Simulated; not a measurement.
# MgSc (Pm-3m): notebook

Runs on MgSc. Level: PBE. Tasks: single point.

All numbers are computed with an electronic-structure code; they aren't measurements. Logs are shortened: lines on timing, memory, paths and dates and some standing lists are left out, and cuts for length are marked.

### Step 1. The structure

It takes space group Pm-3m (No. 221, cubic). The conventional cell has a = 3.596 Å, b = 3.596 Å, c = 3.596 Å, α = 90.00°, β = 90.00°, γ = 90.00°. Around Sc (site symmetry m-3m) lie 8 Mg at 3.11 Å. Mg (site symmetry m-3m) has 8 Sc at 3.11 Å as nearest neighbours.

The cell comes from a database or a generator and needn't be the stable form of this composition.

### Step 2. Single point, PBE, 21.86 Å³/atom (volume scaled by 0.94)

The input, input.yaml:

```yaml
crystal:
  lattice:
    - [3.5230336754, 0.0, 0.0]
    - [0.0, 3.5230336754, 0.0]
    - [0.0, 0.0, 3.5230336754]
  atoms:
    - { symbol: Sc, position: [0.5, 0.5, 0.5] }
    - { symbol: Mg, position: [0.0, 0.0, 0.0] }
kpoints:
  mp_grid: { grid: [7, 7, 7] }
scf:
  occupations: { method: fermi_dirac, width: 0.05 }
hamiltonian:
  xc: pbe
  pseudopotentials: { kind: all_electron, lapw: { basis_error: 0.0005 } }
output:
  forces: true
  stress: true
  eigenvalues: true
```

Potentials or basis: all-electron LAPW, scalar-relativistic.

Started as:

```console
$ dft run input.yaml --threads 1 --pin off --max-ram 3072MiB --backend cpu --events-out ev --progress --plain --runs-dir out
```

What it wrote:

```text
Warning: RAYON_NUM_THREADS=1 ignored (pool sized by the plan → 1); use --threads N
LAPW: plane waves up to 6.787 Å⁻¹, error target 5.0e-4 eV per atom; small_component_spin mean_spin; Mg in spheres of 1.387 Å, 10 of its electrons in bands, Dirac shells []; Sc in spheres of 1.664 Å, 11 of its electrons in bands, Dirac shells [] (how accurate: hamiltonian.pseudopotentials.lapw.basis_error, Limitations)
Engine: dft, x86_64-unknown-linux-gnu
Pseudopotentials: kind: all_electron
Pseudopotential: Sc, LAPW, valence charge 11, lapw/all_electron/scalar/gaussian/Sc, Koelling and Harmon's equation, gaussian nucleus
Pseudopotential: Mg, LAPW, valence charge 10, lapw/all_electron/scalar/gaussian/Mg, Koelling and Harmon's equation, gaussian nucleus
Functional definition: PBE
  parameter kappa = 0.804
  parameter beta = 0.06672455060314922
  exchange = pbe_x(kappa = kappa, mu = beta*pi^2/3)
  correlation = pbe_c(beta = beta)
Crystal: 2 atoms, lattice volume = 43.727 Å³
Basis set: ecut = 175.49977207085087 eV, 251 PW (Γ), exchange–correlation at level 2
Bands: 15, of which v1, the nominal top of the filled ones, is band 11 counted from 1 (10 counted from 0)
Symmetry: 48 space group operations
Space group: Pm-3m (ITA 221), of the structure as read, at distance tolerance 3.5e-5 Å
k-points: 20 of 343
Non-local potential: Sc, projectors of the file, none
Non-local potential: Mg, projectors of the file, none
Initial density: superposition of atomic densities (chi_scale 0.1, normalization cell, long waves kept (reshape's long-wave potential 0.00 eV rms))
Initial wavefunctions: plane waves of lowest kinetic energy (no species holds an atomic orbital)
Functional: x = pbe(κ = 0.804, μ = 0.2195149727645171), c = pbe(β = 0.06672455060314922)
iter 1 solved again at ethr=2.37e-4 eV; its pass at ethr=1.00e-1 eV (dr2=4.98e-2 eV) is discarded
SCF iter   1: F=—  HF=-26247.050837 eV  |F-HF|=—  |Δ(HF+E_count)|=         —  Δρ=1.12e-2  dr2=5.04e-2  ethr=2.37e-4  ⟨swp⟩=3.1  Hψ=2203  notcnv=0
preconditioner: auto → none  [metal: Δε(μ)=0.091 eV  Ē_g=4.015 eV  σ=0.050 eV  W_gap=0.42  n_scr=6 (ndim 8)  ℏωp=12.6 eV  f_vac=0.000  D(μ)=1.90/eV (n_scr^D=18)  sad-step TF]
SCF iter   2: F=—  HF=-26247.014295 eV  |F-HF|=—  |Δ(HF+E_count)|=   3.65e-2  Δρ=6.72e-3  dr2=2.43e-2  ethr=2.37e-4  ⟨swp⟩=2.0  Hψ=940  notcnv=0
SCF iter   3: F=—  HF=-26247.008958 eV  |F-HF|=—  |Δ(HF+E_count)|=   5.34e-3  Δρ=3.58e-3  dr2=6.04e-3  ethr=1.16e-4  ⟨swp⟩=2.0  Hψ=922  notcnv=0
iter 4 solved again at ethr=7.33e-7 eV; its pass at ethr=2.88e-5 eV (dr2=1.54e-4 eV) is discarded
SCF iter   4: F=—  HF=-26247.006917 eV  |F-HF|=—  |Δ(HF+E_count)|=   2.04e-3  Δρ=5.42e-4  dr2=1.54e-4  ethr=7.33e-7  ⟨swp⟩=2.0  Hψ=1462  notcnv=0
SCF iter   5: F=—  HF=-26247.006934 eV  |F-HF|=—  |Δ(HF+E_count)|=   1.72e-5  Δρ=9.18e-5  dr2=4.77e-6  ethr=7.32e-7  ⟨swp⟩=2.0  Hψ=861  notcnv=0
SCF iter   6: F=-26247.006935 eV  HF=-26247.006935 eV  |F-HF|=6.18e-9  |Δ(HF+E_count)|=   1.08e-6  Δρ=7.90e-6  dr2=3.31e-8  ethr=2.27e-8  ⟨swp⟩=2.0  Hψ=861  notcnv=0
SCF 1 converged in 6 iterations: F = -26247.006935 eV  dr2 = 3.31e-8
SCF converged after 6 iterations
Free energy (F): -26247.006935 eV
Harris-Foulkes:  -26247.006935 eV  (|F-HF|=6.18e-9)
Internal energy: -26246.991424 eV  (E = F + TS)
E sigma→0 (E₀):  -26246.999180 eV
Entropy (-TS):   -0.015511 eV (-7.755 meV/atom)
Fermi energy:    8.257595 eV
--- Per-component energies (eV) ---
  E_band       = -504.895848
  E_kinetic    = 26438.195335
  E_xc         = -1511.968241
  E_electrostatic = -51173.218518  (all electrons and nuclei)
  E_smearing   = -0.015511  (= −TS)
  E_closure    = 0.000000  (closes the sum)
  E_atoms      = -26240.883224  (free atoms, spherical and without spin; not in F)
  Σ components = -26247.006935   (vs F -26247.006935, Δ=0.00e0)
  Basis errors (estimates in eV, not in F): energy 8.0e-5 per atom: plane waves 7.1e-5 (3.7e-5 summed), levels above the bands 2.3e-36, relativity 2.1e-9, radial functions 8.2e-6, core shells 1.9e-9; eigenvalues (radial functions only) 1.1e-6; not estimated: angular momenta, meshes, grids; target (lapw.basis_error) 5.0e-4; muffin-tin radii Mg 1.387 Å, Sc 1.664 Å
--- Forces (eV/Å), atoms counted from 1 ---
  atom   1  Sc     0.00000000     0.00000000    -0.00000000
  atom   2  Mg    -0.00000000    -0.00000000     0.00000000
  max |Σ_I F_I| component: 1.64e-31 eV/Å
--- Stress (GPa, compression-positive) ---
        3.409962       0.000000       0.000000
        0.000000       3.409962       0.000000
        0.000000       0.000000       3.409962
  P = ⅓ Tr σ = 3.4100 GPa (34.100 kbar)
--- Band table (eV; the first three rows and the last of 20) ---
  k-point 0: bands = ["-66.6662", "-41.3937", "-33.4215", "-33.4215", "-33.4215", "-19.9737", "-19.9737", "-19.9737", "2.1002", "8.0799", "8.0799", "10.8085", "10.8085", "10.8085", "13.7131"]
  k-point 1: bands = ["-66.6661", "-41.3923", "-33.4225", "-33.4214", "-33.4214", "-19.9937", "-19.9721", "-19.9721", "2.3714", "7.9743", "8.1881", "10.4958", "10.4958", "10.8352", "12.6738"]
  k-point 2: bands = ["-66.6660", "-41.3891", "-33.4248", "-33.4212", "-33.4212", "-20.0384", "-19.9684", "-19.9684", "3.1566", "7.2765", "8.4557", "9.9777", "9.9777", "10.8964", "11.7619"]
  k-point 19: bands = ["-66.6655", "-41.3721", "-33.4259", "-33.4259", "-33.4259", "-20.0505", "-20.0501", "-20.0501", "6.9016", "7.3212", "7.3212", "10.6235", "10.6802", "10.6802", "12.2300"]
```

It took 1.7 s on 1 thread of AMD EPYC 9R14 (Zen 4), shared host; peak memory 0.3 GiB.

Results:

```yaml
Free_energy: -26247.0069 eV
Pressure: 3.4 GPa
Band_gap_on_the_k_mesh: none (metal or under the smearing width)
```

### Step 3. Single point, PBE, 22.33 Å³/atom (volume scaled by 0.96)

input.yaml: that of step 2 with these lines changed.

```diff
@@ -2,5 +2,5 @@
   lattice:
-    - [3.5230336754, 0.0, 0.0]
-    - [0.0, 3.5230336754, 0.0]
-    - [0.0, 0.0, 3.5230336754]
+    - [3.5478445891, 0.0, 0.0]
+    - [0.0, 3.5478445891, 0.0]
+    - [0.0, 0.0, 3.5478445891]
   atoms:
```

Potentials or basis: all-electron LAPW, scalar-relativistic.

Started as:

```console
$ dft run input.yaml --threads 1 --pin off --max-ram 3072MiB --backend cpu --events-out ev --progress --plain --runs-dir out
```

It took 1.7 s on 1 thread of AMD EPYC 9R14 (Zen 4), shared host; peak memory 0.29 GiB.

Results (log left out):

* Free energy: -26247.0230 eV
* Pressure: 2.2 GPa
* Band gap on the k mesh: none (metal or under the smearing width)

### Step 4. Single point, PBE, 22.79 Å³/atom (volume scaled by 0.98)

input.yaml: that of step 3 with these lines changed.

```diff
@@ -2,5 +2,5 @@
   lattice:
-    - [3.5478445891, 0.0, 0.0]
-    - [0.0, 3.5478445891, 0.0]
-    - [0.0, 0.0, 3.5478445891]
+    - [3.5723132561, 0.0, 0.0]
+    - [0.0, 3.5723132561, 0.0]
+    - [0.0, 0.0, 3.5723132561]
   atoms:
```

Started as:

```console
$ dft run input.yaml --threads 1 --pin off --max-ram 3072MiB --backend cpu --events-out ev --progress --plain --runs-dir out
```

Run time: 1.6 s. Hardware: 1 thread of AMD EPYC 9R14 (Zen 4), shared host; peak memory 0.27 GiB.

It converged, with:

```
Free energy            : -26247.0322 eV
Pressure               : 1.0 GPa
Band gap on the k mesh : none (metal or under the smearing width)
```

### Step 5. Single point, PBE, 23.26 Å³/atom

input.yaml: that of step 4 with these lines changed.

```diff
@@ -2,5 +2,5 @@
   lattice:
-    - [3.5723132561, 0.0, 0.0]
-    - [0.0, 3.5723132561, 0.0]
-    - [0.0, 0.0, 3.5723132561]
+    - [3.59645124, 0.0, 0.0]
+    - [0.0, 3.59645124, 0.0]
+    - [0.0, 0.0, 3.59645124]
   atoms:
```

Started as:

```console
$ dft run input.yaml --threads 1 --pin off --max-ram 3072MiB --backend cpu --events-out ev --progress --plain --runs-dir out
```

Wall time 1.6 s (1 thread of AMD EPYC 9R14 (Zen 4), shared host); peak memory 0.29 GiB.

Results (log left out):

```yaml
Free_energy: -26247.0350 eV
Pressure: 0.0 GPa
Band_gap_on_the_k_mesh: none (metal or under the smearing width)
```

### Step 6. Single point, PBE, 23.72 Å³/atom (volume scaled by 1.02)

input.yaml: that of step 5 with these lines changed.

```diff
@@ -2,5 +2,5 @@
   lattice:
-    - [3.59645124, 0.0, 0.0]
-    - [0.0, 3.59645124, 0.0]
-    - [0.0, 0.0, 3.59645124]
+    - [3.620269492, 0.0, 0.0]
+    - [0.0, 3.620269492, 0.0]
+    - [0.0, 0.0, 3.620269492]
   atoms:
```

Potentials or basis: all-electron LAPW, scalar-relativistic.

Started as:

```console
$ dft run input.yaml --threads 1 --pin off --max-ram 3072MiB --backend cpu --events-out ev --progress --plain --runs-dir out
```

Run time: 1.7 s. Hardware: 1 thread of AMD EPYC 9R14 (Zen 4), shared host; peak memory 0.29 GiB.

The run converged. Its results:

```yaml
Free_energy: -26247.0321 eV
Pressure: -1.0 GPa
Band_gap_on_the_k_mesh: none (metal or under the smearing width)
```

### Step 7. Single point, PBE, 24.19 Å³/atom (volume scaled by 1.04)

input.yaml: that of step 6 with these lines changed.

```diff
@@ -2,5 +2,5 @@
   lattice:
-    - [3.620269492, 0.0, 0.0]
-    - [0.0, 3.620269492, 0.0]
-    - [0.0, 0.0, 3.620269492]
+    - [3.6437783942, 0.0, 0.0]
+    - [0.0, 3.6437783942, 0.0]
+    - [0.0, 0.0, 3.6437783942]
   atoms:
```

Started as:

```console
$ dft run input.yaml --threads 1 --pin off --max-ram 3072MiB --backend cpu --events-out ev --progress --plain --runs-dir out
```

It took 1.6 s on 1 thread of AMD EPYC 9R14 (Zen 4), shared host; peak memory 0.28 GiB.

The run converged. Its results:

- Free energy: -26247.0240 eV
- Pressure: -1.8 GPa
- Band gap on the k mesh: none (metal or under the smearing width)

### Step 8. Single point, PBE, 24.65 Å³/atom (volume scaled by 1.06)

input.yaml: that of step 7 with these lines changed.

```diff
@@ -2,5 +2,5 @@
   lattice:
-    - [3.6437783942, 0.0, 0.0]
-    - [0.0, 3.6437783942, 0.0]
-    - [0.0, 0.0, 3.6437783942]
+    - [3.6669877995, 0.0, 0.0]
+    - [0.0, 3.6669877995, 0.0]
+    - [0.0, 0.0, 3.6669877995]
   atoms:
```

Started as:

```console
$ dft run input.yaml --threads 1 --pin off --max-ram 3072MiB --backend cpu --events-out ev --progress --plain --runs-dir out
```

It took 1.7 s on 1 thread of AMD EPYC 9R14 (Zen 4), shared host; peak memory 0.27 GiB.

Results (log left out):

```yaml
Free_energy: -26247.0111 eV
Pressure: -2.6 GPa
Band_gap_on_the_k_mesh: none (metal or under the smearing width)
```

### Step 9. For comparison

An earlier run on the cell as given: functional PBE; potentials or basis all-electron LAPW, scalar-relativistic; cutoff 154 eV (chosen from the basis error); basis error allowed 0.001 eV/atom; k mesh 7 × 7 × 7; occupations fermi-dirac, width 0.05 eV; no spin polarisation.

* Pressure: 0.0 GPa
* Band gap on the k mesh: none (metal or under the smearing width)
